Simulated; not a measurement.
# ZrO2 (Fm-3m): a series of runs, part 2 of 2

## (4) Band structure, r2SCAN

Input file input.yaml:

```yaml
crystal:
  lattice:
    - [0.0, 2.5450727058, 2.5450727058]
    - [2.5450727058, 0.0, 2.5450727058]
    - [2.5450727058, 2.5450727058, 0.0]
  atoms:
    - { symbol: Zr, position: [0.0, 0.0, 0.0] }
    - { symbol: O, position: [0.75, 0.75, 0.75] }
    - { symbol: O, position: [0.25, 0.25, 0.25] }
hamiltonian:
  xc: r2scan
  pseudopotentials: { kind: paw }
kpoints:
  mp_grid: { grid: [9, 9, 9] }
  band_path:
    path:
      - [[0.0, 0.0, 0.0], [0.5, 0.0, 0.5], [0.5, 0.25, 0.75], [0.375, 0.375, 0.75], [0.0, 0.0, 0.0], [0.5, 0.5, 0.5], [0.625, 0.25, 0.625], [0.5, 0.25, 0.75], [0.5, 0.5, 0.5], [0.375, 0.375, 0.75]]
      - [[0.625, 0.25, 0.625], [0.5, 0.0, 0.5]]
    npoints: 14
scf:
  occupations: { method: fermi_dirac, width: 0.05 }
  n_extra_bands: 7
output:
  forces: true
  stress: true
  eigenvalues: true
  fatbands: true
  write_density: true
  write_potential: true
  elf: true
  volumetric_format: npy
```

Potentials or basis: built-in PAW.

Launch:

```sh
dft run input.yaml --threads 2 --pin off --max-ram 5632MiB --backend cpu --events-out ev --progress --plain --runs-dir out
```

What it wrote:

```text
Warning: RAYON_NUM_THREADS=2 ignored (pool sized by the plan → 2); use --threads N
scf.n_extra_bands = 7 over 12 filled bands (N_el = 24.0): the run solves 19 bands
Engine: dft, aarch64-unknown-linux-gnu
Pseudopotentials: kind: paw
Pseudopotential: Zr, paw, valence charge 12, recommended cutoff 500 eV (meta_gga), Zr.paw
Pseudopotential: O, paw, valence charge 6, recommended cutoff 500 eV (meta_gga), O.paw
Functional definition: r2SCAN
  parameter k0 = 0.174
  parameter k1 = 0.065
  parameter a1 = 4.9479
  exchange = r2scan_x(k0 = k0, k1 = k1, a1 = a1)
  correlation = r2scan_c
Crystal: 3 atoms, lattice volume = 32.971 Å³
Basis set: ecut = 500 eV, 869 PW (Γ), exchange–correlation on 108×108×108 points (64 copies of the dense FFT grid, shifted against one another)
Bands: 19, of which v1, the nominal top of the filled ones, is band 12 counted from 1 (11 counted from 0)
Symmetry: 48 space group operations
Space group: Fm-3m (ITA 225), of the structure as read, at distance tolerance 3.2e-5 Å
k-points: 35 of 729
Non-local potential: Zr, projectors of the file, l = 0: 3, l = 1: 2, l = 2: 2, l = 3: 2
Non-local potential: O, projectors of the file, l = 0: 2, l = 1: 2, l = 2: 1
PAW form: soft (Blöchl's): semilocal exchange-correlation on the pseudo side does not see the compensation charge
PAW frozen core: Zr, regenerated for the run's functional (the file was generated under x = pbe(κ = 0.804, μ = 0.2195149727645171), c = pbe(β = 0.06672455060314922))
PAW frozen core: O, regenerated for the run's functional (the file was generated under x = pbe(κ = 0.804, μ = 0.2195149727645171), c = pbe(β = 0.06672455060314922))
PAW one-centre angular grid: Zr, 590 points (default); XC on 160 Gauss nodes
PAW one-centre angular grid: O, 302 points (default); XC on 160 Gauss nodes
Initial density: superposition of atomic densities (neutral atoms: chi_scale 0, normalization atom), corrected by the library's trained network
Initial wavefunctions: pseudopotential atomic-orbital guess
Functional: x = r2scan, c = r2scan; τ floored in thin density (d = 2e-4 eV/Å³)
SCF iter   1: F=—  HF=-5337.993756 eV  |F-HF|=—  |Δ(HF+E_count)|=         —  Δρ=1.63e-2  dr2=1.08e-1  dr2_τ=1.93e-1  ethr=1.77e-3  ⟨swp⟩=5.7  Hψ=3139  notcnv=0  defer=17
preconditioner: auto → none  [insulator: Δε(μ)=4.286 eV  Ē_g=20.753 eV  σ=0.050 eV  W_gap=1.00  n_scr=14 (ndim 8)  ℏωp=30.3 eV  f_vac=0.025  D(μ)=0.00/eV (n_scr^D=0)  ε∞_Penn≈3.1]
SCF iter   2: F=—  HF=-5338.065433 eV  |F-HF|=—  |Δ(HF+E_count)|=   7.17e-2  Δρ=1.21e-2  dr2=2.75e-2  dr2_τ=1.03e-2  ethr=4.50e-4  ⟨swp⟩=2.4  Hψ=1438  notcnv=0  defer=41
SCF iter   3: F=—  HF=-5338.059050 eV  |F-HF|=—  |Δ(HF+E_count)|=   6.38e-3  Δρ=3.33e-3  dr2=1.63e-3  dr2_τ=2.24e-4  ethr=1.15e-4  ⟨swp⟩=2.1  Hψ=1041  notcnv=0  defer=41
SCF iter   4: F=—  HF=-5338.059376 eV  |F-HF|=—  |Δ(HF+E_count)|=   3.26e-4  Δρ=8.16e-4  dr2=8.64e-5  dr2_τ=2.07e-5  ethr=6.79e-6  ⟨swp⟩=2.0  Hψ=1006  notcnv=0  defer=41
SCF iter   5: F=—  HF=-5338.059382 eV  |F-HF|=—  |Δ(HF+E_count)|=   5.75e-6  Δρ=9.02e-5  dr2=6.65e-7  dr2_τ=2.25e-7  ethr=3.60e-7  ⟨swp⟩=2.2  Hψ=835  notcnv=0  defer=41
SCF iter   6: F=-5338.059383 eV  HF=-5338.059383 eV  |F-HF|=4.26e-9  |Δ(HF+E_count)|=   1.13e-6  Δρ=1.25e-5  dr2=1.85e-8  dr2_τ=6.21e-9  ethr=4.17e-10  ⟨swp⟩=13.6  Hψ=4697  notcnv=0
SCF 1 converged in 6 iterations: F = -5338.059383 eV  dr2 = 1.85e-8
NSCF: frozen V_eff on 142 k-points
SCF converged after 6 iterations
Free energy (F): -5338.059383 eV
Harris-Foulkes:  -5338.059383 eV  (|F-HF|=4.26e-9)
Internal energy: -5338.059383 eV  (E = F + TS)
E sigma→0 (E₀):  -5338.059383 eV
Fermi energy:    13.792991 eV
--- Per-component energies (eV) ---
  E_band       = -80.549232
  E_kinetic    = 689.375853
  E_local      = -1139.777923  (includes V_loc(G=0)·N_el)
  E_nonlocal   = 169.274521
  E_hartree    = 376.956692
  E_xc         = -305.728241
  E_vxc        = -426.433328  (∫ρ·V_xc dr)
  E_paw        = -3289.487283  (= ΣΔE_a)
  E_vpaw       = -152.702452  (= ΣTr[D̂ρ^β])
  E_aug_tail   = 0.001933  (compensation charges beyond the density's cutoff)
  E_vtau       = 25.796927  (kinetic-family band-sum trace: ∫τ·v_τ [+ j·A + Jᵃ·Aᵃ] dr)
  E_ewald      = -1838.446312
  E_core_change = -0.228623  (= ΣΔE_core)
  E_smearing   = -0.000000  (= −TS)
  E_closure    = -0.000000  (closes the sum)
  Σ components = -5338.059383   (vs F -5338.059383, Δ=0.00e0)
--- Forces (eV/Å), atoms counted from 1 ---
  atom   1  Zr    -0.00000000    -0.00000000    -0.00000000
  atom   2  O     -0.00000000     0.00000000    -0.00000000
  atom   3  O     -0.00000000     0.00000000     0.00000000
  max |Σ_I F_I| component: 5.78e-18 eV/Å
--- Stress (GPa, compression-positive) ---
       -0.123418       0.000000      -0.000000
        0.000000      -0.123418       0.000000
        0.000000      -0.000000      -0.123418
  P = ⅓ Tr σ = -0.1234 GPa (-1.234 kbar)
--- Band table (eV; the first three rows and the last of 35) ---
  k-point 0: bands = ["-37.7472", "-14.8363", "-14.8363", "-14.8363", "-7.3585", "-4.8306", "6.5219", "6.5219", "6.5219", "11.2877", "11.2877", "11.2877", "15.7217", "15.7217", "19.0219", "21.8004", "21.8004", "21.8004", "27.0724"]
  k-point 1: bands = ["-37.7415", "-14.9321", "-14.8447", "-14.8447", "-7.1790", "-4.9537", "6.6443", "6.6443", "6.8588", "10.9936", "11.0721", "11.0721", "15.9425", "15.9425", "19.4070", "21.3567", "21.6107", "21.6107", "26.8183"]
  k-point 2: bands = ["-37.7271", "-15.1599", "-14.8658", "-14.8658", "-6.7650", "-5.2021", "6.9604", "6.9604", "7.6972", "10.3574", "10.6400", "10.6400", "16.3216", "16.3216", "19.3743", "21.2187", "21.2187", "21.3660", "26.2344"]
  k-point 34: bands = ["-37.6832", "-15.3897", "-15.2706", "-15.0053", "-5.6655", "-5.5638", "6.9329", "7.3387", "9.1369", "9.5635", "10.5641", "11.4784", "16.6744", "16.9176", "18.6500", "18.8528", "19.8470", "24.4643", "28.3752"]
```

fatbands.tsv:

```text
# ik	k_distance	band	e_minus_ef	zr0_l0_4S	zr0_l0_5S	zr0_l1_4P	zr0_l2_4D	o1_l0_2S	o1_l1_2P	o2_l0_2S	o2_l1_2P
# fermi_ev = 13.792991
# lock_threshold_ev = 1e-12
# [0, 0, 0] at k_distance = 0.000000
# [0.5, 0, 0.5] at k_distance = 1.234382
# [0.5, 0.25, 0.75] at k_distance = 1.851573
# [0.375, 0.375, 0.75] at k_distance = 2.287993
# [0, 0, 0] at k_distance = 3.597254
# [0.5, 0.5, 0.5] at k_distance = 4.666260
# [0.625, 0.25, 0.625] at k_distance = 5.422162
# [0.5, 0.25, 0.75] at k_distance = 5.858582
# [0.5, 0.5, 0.5] at k_distance = 6.731422
# [0.375, 0.375, 0.75] at k_distance = 7.487323
# [0.625, 0.25, 0.625] at k_distance = 7.487323
# [0.5, 0, 0.5] at k_distance = 7.923744
# jumps = 127
# n_points = 142
0	0.000000	0	-51.540236	0.944434	0.052878	0.000000	0.000000	0.001332	0.000000	0.001332	0.000000
0	0.000000	1	-28.629279	0.000000	0.000000	0.991424	0.000000	0.000000	0.004241	0.000000	0.004241
0	0.000000	2	-28.629279	0.000000	0.000000	0.991424	0.000000	0.000000	0.004241	0.000000	0.004241
0	0.000000	3	-28.629279	0.000000	0.000000	0.991424	0.000000	0.000000	0.004241	0.000000	0.004241
0	0.000000	4	-21.151474	0.033083	0.351213	0.000000	0.000000	0.307376	0.000000	0.307376	0.000000
0	0.000000	5	-18.623599	0.000000	0.000000	0.000000	0.000000	0.497777	0.000000	0.497777	0.000000
[... 2057 lines left out ...]
108	6.482039	11	-3.261269	0.000291	0.014736	0.013191	0.030578	0.001011	0.463694	0.001011	0.463694
108	6.482039	12	2.563547	0.000000	0.000000	0.000368	0.917278	0.002611	0.033702	0.002611	0.033702
108	6.482039	13	2.711662	0.000023	0.
```

Run time: 6.1 s. Hardware: 2 threads of Arm Neoverse V1, shared host; peak memory 0.39 GiB.

What came out:

```yaml
Free_energy: -5338.0594 eV
Pressure: -0.1 GPa
Band_gap_on_the_k_mesh: 3.94 eV, indirect (least direct gap 4.43 eV)
Band_gap_along_the_path: 3.89 eV, indirect (least direct gap 4.29 eV)
```

Levels at the corners of the path, in eV from the valence-band top:
```tsv
point	band 9	band 10	band 11	band 12	band 13	band 14	band 15	band 16
Γ	-5.31	-0.55	-0.55	-0.55	3.89	3.89	7.19	9.96
X	-3.22	-1.52	-1.52	0.00	4.29	5.25	6.38	7.82
W	-2.42	-2.42	-1.38	-0.21	4.91	5.10	6.83	6.83
K	-3.13	-2.23	-1.22	-0.34	4.50	5.25	6.71	7.24
Γ	-5.31	-0.55	-0.55	-0.55	3.89	3.89	7.19	9.96
L	-2.59	-2.49	-1.67	-1.67	4.49	4.49	6.61	9.04
U	-3.13	-2.23	-1.22	-0.34	4.50	5.25	6.71	7.24
W	-2.42	-2.42	-1.38	-0.21	4.91	5.10	6.83	6.83
L	-2.59	-2.49	-1.67	-1.67	4.49	4.49	6.61	9.04
K	-3.13	-2.23	-1.22	-0.34	4.50	5.25	6.71	7.24
U	-3.13	-2.23	-1.22	-0.34	4.50	5.25	6.71	7.24
X	-3.22	-1.52	-1.52	0.00	4.29	5.25	6.38	7.82
```

Caveat: the k mesh misses the band edges, so the gap on the mesh is wider than the one along the path; the PAW data sets come from PBE, with cores solved anew for the run's functional, which leaves a small shift of forces and pressure. r2SCAN opens gaps a little over a GGA but as a rule still falls short of measured ones.

## (5) Overview

| level | cutoff (eV) | gap on the mesh (eV) | pressure (GPa) |
| --- | --- | --- | --- |
| PBEsol | 420 | 3.34 | -3.8 |
| LDA | 420 | 3.30 | -9.5 |
| r2SCAN | 500 | 3.94 | -0.1 |

Alike in all rows: task band structure; potentials or basis built-in PAW; no spin polarisation; cell as given; k mesh 9 × 9 × 9; smearing fermi-dirac 0.05 eV.

On the cell as given the gap runs from 3.25 eV (LDA) to 3.89 eV (r2SCAN). The pressure there spans -9.5 GPa (LDA) to -0.1 GPa (r2SCAN); a positive pressure means that this level wants a larger cell, a negative one a smaller.

Caveats: the k mesh misses the band edges, so the gap on the mesh is wider than the one along the path; the PAW data sets come from PBE, with cores solved anew for the run's functional, which leaves a small shift of forces and pressure.

Total energies depend on the potentials used, so only differences within one code and one set of settings carry meaning.
